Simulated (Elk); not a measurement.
Runs of Elk 11.2.3 (patched build) on MgO. It takes space group Fm-3m (No. 225, cubic). The conventional cell has a = 4.194 Å, b = 4.194 Å, c = 4.194 Å, α = 90.00°, β = 90.00°, γ = 90.00°. Mg (site symmetry m-3m) has 6 O at 2.10 Å as nearest neighbours. O (site symmetry m-3m) is surrounded by 6 Mg at 2.10 Å. The cell is a database's computed one.

```csv
task,level,potentials or basis,band path,tasks,muffin-tin radii,gmaxvr,lmaxapw,rgkmax,gap on the mesh (eV),V0 of scaled cells (Å³/atom),B0 (GPa)
band structure,PBEsol,APW+lo,G-X-W-K-G-L-U-W-L-K,"[0, 21]","Mg 2.03, O 1.66 bohr",14,9,8,4.77,-,-
single point,PBEsol,APW+lo converged,-,"[0, 33, 43, 53]","Mg 2.03, O 1.66 bohr",20,10,10,(a),-,-
band structure,TB-mBJ,APW+lo,G-X-W-K-G-L-U-W-L-K,"[0, 21]","Mg 2.03, O 1.66 bohr",14,9,8,7.16,-,-
equation of state,PBEsol,APW+lo converged,-,-,"Mg 2.03, O 1.66 bohr",20,10,10,-,9.36,157
band structure,LDA,APW+lo,G-X-W-K-G-L-U-W-L-K,"[0, 21]","Mg 2.03, O 1.66 bohr",14,9,8,4.78,-,-
equation of state,LDA,APW+lo converged,-,-,"O 1.66, Mg 2.03 bohr",20,10,10,-,9.01,(b)
```

Alike in all rows: no spin polarisation; cell as given; k mesh 11 × 11 × 11; smearing fermi-dirac 0.05 eV.

Task: Estimate the missing entries.

Result: (a) 4.76; (b) 172.

Caveats: this is a model potential without an energy functional, so only levels have meaning (some runs).

Wall time of the runs with 2 atoms in the input: LDA band structure, 5.4 s; PBEsol band structure, 6.2 s; TB-mBJ band structure, 25 s; PBEsol single point (2 runs), 25 s to 2.8 min each; LDA equation of state, 2.3 min. They ran on 4 threads of Arm Neoverse V2. Launch command: `OMP_NUM_THREADS=4 elk`. This isn't a like-for-like benchmark. The hosts were shared, so the times are rough.
